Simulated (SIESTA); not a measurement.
TiNi under changes of volume

One of the cells (13.340 Å³/atom); the others are scaled copies at fixed shape and fractional positions:

```
Ni Ti
1.0
     2.98807    0.00000    0.00000
     0.00000    2.98807    0.00000
     0.00000    0.00000    2.98807
Ni Ti
1 1
Cartesian
  0.0000 0.0000 0.0000
  1.4940 1.4940 1.4940
```

The cell comes from a database or a generator and needn't be the stable form of this composition.

* Program: SIESTA 5.4.2
* Functional: LDA
* Potentials or basis: PseudoDojo 0.4 standard (LDA files)
* Basis: DZP (energy shift 0.003 Ry; two zetas on semicore shells)
* Grid cutoff: 800 Ry
* Energy shift: 0.003 Ry
* k mesh: 7 × 7 × 7
* Occupations: fermi-dirac, width 0.05 eV
* Spin: collinear spin, ferromagnetic start
* Starting moments: [1.0, 1.0] μB

| volume (Å³/atom) | energy over the lowest point (meV/atom) | pressure (GPa) |
| --- | --- | --- |
| 12.539 | 0.00 | 0.6 |
| 12.806 | 2.47 | -3.4 |
| 13.073 | 11.31 | -7.0 |
| 13.340 | 25.84 | -10.3 |
| 13.606 | ? | ? |
| 13.873 | 69.59 | -15.6 |
| 14.140 | 97.70 | -17.9 |

Problem. What does the run at 13.606 Å³/atom give?

Solution. Energy over the lowest point 45.50 meV/atom; pressure -13.1 GPa.

Worked out: A Birch-Murnaghan fit of order 3 (a polynomial in V^(-2/3)) to the other rows has its minimum at 12.58 Å³/atom with B0 = V·E''(V) = 200 GPa and B' = 4.5. It gives 45.43 meV/atom at 13.606 Å³/atom, against the run's 45.50, and -dE/dV = -13.2 GPa, against -13.1.

Energies are extrapolated to zero smearing.

Caveats: short orbitals over semicore shells can move pressures by several GPa; the basis of atomic orbitals isn't converged, which shifts pressures, moduli and gaps.

Time and hardware: 7 timed runs behind this (LDA single point; inputs of 2 atoms) took 98 s to 1.9 min of wall time each (median 1.7 min), on one thread of AMD EPYC 9R45 (Zen 5). Launch command of the longest: `siesta TiNi.fdf > TiNi.out 2>&1`. The hosts were shared with other jobs, which can slow a run.
